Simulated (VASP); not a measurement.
# Te2W in VASP: a series of runs, part 2 of 2

VASP 6.6.1. The steps go on from the part before.

**3. Single point, LDA**

This run uses another cell than the first one, of 70.10 Å³/atom, 1.186 times its volume.

INCAR reads:

```
SYSTEM = Te2W
ALGO = Normal
DIPOL = 0.5 0.5 0.500
EDIFF = 1E-7
ENCUT = 460
GGA = CA
IDIPOL = 3
ISIF = 2
ISMEAR = 0
LASPH = .TRUE.
LCHARG = .FALSE.
LDIPOL = .TRUE.
LREAL = .FALSE.
LVACPOTAV = .TRUE.
LVHAR = .TRUE.
LWAVE = .FALSE.
NBANDS = 40
NELM = 120
PREC = Accurate
SIGMA = 0.05
```

KPOINTS reads:

```
k-points
0
G
  5 3 1
  0 0 0
```

POSCAR reads:

```
Te2W
1.0
    3.4960000000      0.0000000000      0.0000000000
    0.0000000000      6.2820000000      0.0000000000
    0.0000000000      0.0000000000     19.1520570000
Te W
4 2
Direct
    0.5000000000      0.8002000000      0.3917375298
    0.0000000000      0.2941000000      0.4236946715
    0.5000000000      0.1483000000      0.5759135168
    0.0000000000      0.6441000000      0.6085318407
    0.0000000000      0.9005000000      0.4945881009
    0.5000000000      0.5414000000      0.5055343403
```

Potentials or basis: VASP PAW LDA potentials, release 64 (Te, W_sv).

The run is started by

```console
> cat potpaw_LDA.64/Te/POTCAR potpaw_LDA.64/W_sv/POTCAR > POTCAR
> mpirun -np 1 vasp_std > vasp.out
```

OUTCAR:

```text
SYSTEM = Te2W
   EDIFF = 1E-7
   ENCUT = 460
   GGA = CA
   ISIF = 2
   ISMEAR = 0
   LASPH = .TRUE.
   LREAL = .FALSE.
   NELM = 120
   PREC = Accurate

 Found      6 irreducible k-points:

 Following reciprocal coordinates:
            Coordinates               Weight
  0.000000  0.000000  0.000000      1.000000
  0.200000  0.000000  0.000000      2.000000
  0.400000  0.000000  0.000000      2.000000
  0.000000  0.333333  0.000000      2.000000
  0.200000  0.333333  0.000000      4.000000
  0.400000  0.333333  0.000000      4.000000
[... 330 lines left out ...]
  -------------------------------------------------------------------------------------
  Total       -4.2690102     -3.6579875     -2.2525062      0.0000000     -0.2520359      0.0000000
  in kB      -16.2612150    -13.9337500     -8.5800891      0.0000000     -0.9600377      0.0000000
  external PRESSURE =     -12.9250180 kB  Pullay stress =       0.0000000 kB

 VOLUME and BASIS-vectors are now :
 -----------------------------------------------------------------------------
  energy-cutoff  :      460.00
  volume of cell :      420.62
      direct lattice vectors                 reciprocal lattice vectors
     3.496000000  0.000000000  0.000000000     0.286041190  0.000000000  0.000000000
     0.000000000  6.282000000  0.000000000     0.000000000  0.159184973  0.000000000
     0.000000000  0.000000000 19.152057000     0.000000000  0.000000000  0.052213713

 POSITION                                       TOTAL-FORCE (eV/Angst)
 -----------------------------------------------------------------------------------
      1.74800      5.02686      7.50258         0.000000      0.036045      0.382454
      0.00000      1.84754      8.11462         0.000000      0.004811      0.224820
      1.74800      0.93162     11.02993         0.000000      0.005035     -0.165288
      0.00000      4.04624     11.65464         0.000000     -0.109473     -0.412067
      0.00000      5.65694      9.47238         0.000000     -0.201521     -0.004131
      1.74800      3.40107      9.68202         0.000000      0.265103     -0.025788
 -----------------------------------------------------------------------------------
    total drift:                                0.000000     -0.000094     -0.000012

  FREE ENERGIE OF THE ION-ELECTRON SYSTEM (eV)
  ---------------------------------------------------
  free  energy   TOTEN  =       -43.8228632263 eV

  energy  without entropy=      -43.8178158717  energy(sigma->0) =      -43.82033955

 vacuum level on the upper side and lower side of the slab         4.555         4.554
```

OSZICAR:

```text
N       E                     dE             d eps       ncg     rms          rms(c)
DAV:   1     0.361899089471E+03    0.36190E+03   -0.23536E+04   576   0.934E+02
DAV:   2    -0.149078426243E+02   -0.37681E+03   -0.36509E+03   624   0.228E+02
DAV:   3    -0.444067974259E+02   -0.29499E+02   -0.28986E+02   648   0.607E+01
[... 19 lines left out ...]
DAV:  23    -0.438228587992E+02   -0.99322E-05   -0.28970E-07   456   0.139E-03    0.105E-03
DAV:  24    -0.438228617281E+02   -0.29290E-05   -0.81097E-08   472   0.769E-04    0.507E-04
DAV:  25    -0.438228628644E+02   -0.11363E-05   -0.29738E-08   408   0.349E-04    0.192E-04
DAV:  26    -0.438228631817E+02   -0.31724E-06   -0.90330E-09   400   0.205E-04    0.587E-05
DAV:  27    -0.438228632263E+02   -0.44657E-07   -0.11783E-09   384   0.895E-05
   1 F= -.43822863E+02 E0= -.43820340E+02  d E =-.504735E-02
```

stdout:

```text
POSCAR found type information on POSCAR TeW
 POSCAR found :  2 types and       6 ions
 scaLAPACK will be used
 LDA part: xc-table for (Slater(with rela. corr.)+CA(PZ))
 , standard interpolation
 POSCAR, INCAR and KPOINTS ok, starting setup
 FFT: planning ... GRIDC
 FFT: planning ... GRID_SOFT
 FFT: planning ... GRID
 WAVECAR not read
 entering main loop
 -----------------------------------------------------------------------------
|                                                                             |
|           W    W    AA    RRRRR   N    N  II  N    N   GGGG   !!!           |
|           W    W   A  A   R    R  NN   N  II  NN   N  G    G  !!!           |
|           W    W  A    A  R    R  N N  N  II  N N  N  G       !!!           |
|           W WW W  AAAAAA  RRRRR   N  N N  II  N  N N  G  GGG   !            |
|           WW  WW  A    A  R   R   N   NN  II  N   NN  G    G                |
|           W    W  A    A  R    R  N    N  II  N    N   GGGG   !!!           |
|                                                                             |
|     Did not find any points to average over, which means that no vacuum     |
|     field-free region was found. Please increase the size of  your cell     |
|     in the dimension of the dipole correction to obtain accurate            |
|     workfunction values.                                                    |
|                                                                             |
 -----------------------------------------------------------------------------
```

The run converged, but some of its settings lie outside the range that counts as converged, so its numbers aren't taken as properties of the slab.

Results:

- Free energy: -43.8229 eV
- Largest force: 0.426 eV/Å
- Band gap on the k mesh: none (metal or under the smearing width)
- Work function of the upper face: 4.76 eV
- Work function of the lower face: 4.76 eV

**4. Single point, LDA**

This run uses another cell than the first one, of 51.80 Å³/atom, 0.876 times its volume.

INCAR is that of step 3.

KPOINTS reads:

```
k-points
0
G
  6 4 1
  0 0 0
```

POSCAR reads:

```
Te2W
1.0
    3.4960000000      0.0000000000      0.0000000000
    0.0000000000      6.2820000000      0.0000000000
    0.0000000000      0.0000000000     14.1520570000
Te W
4 2
Direct
    0.5000000000      0.8002000000      0.3534878004
    0.0000000000      0.2941000000      0.3967355770
    0.5000000000      0.1483000000      0.6027341820
    0.0000000000      0.6441000000      0.6468767403
    0.0000000000      0.9005000000      0.4926760470
    0.5000000000      0.5414000000      0.5074896533
```

Potentials or basis: VASP PAW LDA potentials, release 64 (Te, W_sv).

The run is started by

```console
> cat potpaw_LDA.64/Te/POTCAR potpaw_LDA.64/W_sv/POTCAR > POTCAR
> mpirun -np 1 vasp_std > vasp.out
```

OUTCAR:

```text
SYSTEM = Te2W
   EDIFF = 1E-7
   ENCUT = 460
   GGA = CA
   ISIF = 2
   ISMEAR = 0
   LASPH = .TRUE.
   LREAL = .FALSE.
   NELM = 120
   PREC = Accurate

 Found     12 irreducible k-points:

 Following reciprocal coordinates:
            Coordinates               Weight
  0.000000  0.000000  0.000000      1.000000
  0.166667  0.000000  0.000000      2.000000
  0.333333  0.000000  0.000000      2.000000
  0.500000  0.000000  0.000000      1.000000
  0.000000  0.250000  0.000000      2.000000
  0.166667  0.250000  0.000000      4.000000
[... 333 lines left out ...]
  -------------------------------------------------------------------------------------
  Total       -4.3849884     -3.4443182     -2.3184703      0.0000000     -0.2331868      0.0000000
  in kB      -22.6042501    -17.7551739    -11.9515216      0.0000000     -1.2020588      0.0000000
  external PRESSURE =     -17.4369818 kB  Pullay stress =       0.0000000 kB

 VOLUME and BASIS-vectors are now :
 -----------------------------------------------------------------------------
  energy-cutoff  :      460.00
  volume of cell :      310.81
      direct lattice vectors                 reciprocal lattice vectors
     3.496000000  0.000000000  0.000000000     0.286041190  0.000000000  0.000000000
     0.000000000  6.282000000  0.000000000     0.000000000  0.159184973  0.000000000
     0.000000000  0.000000000 14.152057000     0.000000000  0.000000000  0.070661106

 POSITION                                       TOTAL-FORCE (eV/Angst)
 -----------------------------------------------------------------------------------
      1.74800      5.02686      5.00258         0.000000      0.042586      0.404083
      0.00000      1.84754      5.61462         0.000000     -0.010767      0.215782
      1.74800      0.93162      8.52993         0.000000      0.020534     -0.156674
      0.00000      4.04624      9.15464         0.000000     -0.118019     -0.434238
      0.00000      5.65694      6.97238         0.000000     -0.229738     -0.005760
      1.74800      3.40107      7.18202         0.000000      0.295404     -0.023193
 -----------------------------------------------------------------------------------
    total drift:                                0.000000      0.000009     -0.000065

  FREE ENERGIE OF THE ION-ELECTRON SYSTEM (eV)
  ---------------------------------------------------
  free  energy   TOTEN  =       -43.8121280920 eV

  energy  without entropy=      -43.8094909434  energy(sigma->0) =      -43.81080952

 vacuum level on the upper side and lower side of the slab         6.157         6.156
```

The run converged, but some of its settings lie outside the range that counts as converged, so its numbers aren't taken as properties of the slab.

Results:

- Free energy: -43.8121 eV
- Largest force: 0.450 eV/Å
- Band gap on the k mesh: none (metal or under the smearing width)
- Work function of the upper face: 4.80 eV
- Work function of the lower face: 4.80 eV

**5. Single point, LDA**

INCAR is that of step 4.

KPOINTS is that of step 4.

POSCAR reads:

```
Te2W
1.0
    3.4960000000      0.0000000000      0.0000000000
    0.0000000000      6.2820000000      0.0000000000
    0.0000000000      0.0000000000     16.1520570000
Te W
4 2
Direct
    0.5000000000      0.8002000000      0.3716294154
    0.0000000000      0.2941000000      0.4095221123
    0.5000000000      0.1483000000      0.5900133029
    0.0000000000      0.6441000000      0.6286899867
    0.0000000000      0.9005000000      0.4935829226
    0.5000000000      0.5414000000      0.5065622602
```

The run is started by

```console
> cat potpaw_LDA.64/Te/POTCAR potpaw_LDA.64/W_sv/POTCAR > POTCAR
> mpirun -np 1 vasp_std > vasp.out
```

Hardware: 1 thread of Intel Xeon Platinum 8488C (Sapphire Rapids), shared host.

These settings aren't checked as converged: the numbers below hold their error.

What came out:

- Free energy: -43.8115 eV
- Largest force: 0.450 eV/Å
- Band gap on the k mesh: none (metal or under the smearing width)
- Work function of the upper face: 4.81 eV
- Work function of the lower face: 4.81 eV
